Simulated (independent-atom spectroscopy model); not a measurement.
## KNa₂BN₂: electron backscattering and penetration

Material: KNa₂BN₂, density 2.182 g/cm³ (from a DFT-relaxed cell). Monte Carlo simulation with 6000 electron tracks, free-atom Dirac elastic cross sections and the Joy-Luo stopping power; no straggling, secondaries or channelling.

Beam tilt 45° from the normal.

| beam (keV) | backscatter coefficient | mean exit energy / beam energy | depth holding 99 % of tracks (nm) | median deposition depth (nm) | radius holding 90 % of exits (nm) |
| --- | --- | --- | --- | --- | --- |
| 10 | 0.24 | 0.65 | 1100 | 360 | 810 |
| 20 | 0.25 | 0.66 | 3700 | 1200 | 2700 |
| 50 | 0.24 | 0.64 | 19000 | 5900 | 14000 |

Run: 2.1 s of CPU time on 1 thread of Intel(R) Xeon(R) Processor @ 2.60GHz (shared host), peak memory 0.87 GiB.
